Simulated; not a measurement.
The system is GdRh.

```
CELL_PARAMETERS angstrom
3.43500 0.00000 0.00000
0.00000 3.43500 0.00000
0.00000 0.00000 3.43500
ATOMIC_POSITIONS crystal
Gd 0.00000 0.00000 0.00000
Rh 0.50000 0.50000 0.50000
```

Alike in all runs: program unnamed; functional PBE; potentials or basis built-in PAW; cutoff 420 eV (not typed: the program's choice for these potentials); k mesh 8 × 8 × 8; occupations fermi-dirac, width 0.05 eV.

Starts and where they ended:

```tsv
start	free energy over the lowest (meV/atom)	net moment (μB)	site or absolute moments (μB)	gap
collinear spin, ferrimagnetic start of up to 7 μB	0.0	7.00	Gd +6.96; Rh -0.11	none (metal or under the smearing width)
collinear spin, ferromagnetic start of up to 7 μB	0.0	7.00	Gd +6.96; Rh -0.11	none (metal or under the smearing width)
no spin polarisation	3730.5	-	-	none (metal or under the smearing width)
collinear spin, random start of up to 3.12 μB	0.0	-7.00	Gd -6.96; Rh +0.11	none (metal or under the smearing width)
collinear spin, antiferromagnetic start of up to 7 μB	0.0	7.00	Gd +6.96; Rh -0.11	none (metal or under the smearing width)
```

Allowing spin polarisation gains 3731 meV/atom. A still lower state may exist.

Caveats: without U or exact exchange the f levels are misplaced, which can close gaps and shift moments and volumes; spin-orbit coupling is left out, which moves the levels of the heavy elements (some runs); the starting moments weren't kept (some runs).

Cost: 5 timed runs behind this (PBE single point; inputs of 2 atoms) took 1 to 4.2 s of wall time each (median 3.8 s), on 2 threads of Arm Neoverse V2. Launch command: `dft run input.yaml --threads 2 --pin off --max-ram 5632MiB --backend cpu --events-out ev --progress --plain --runs-dir out`. The hosts were shared, and the program was a development build.
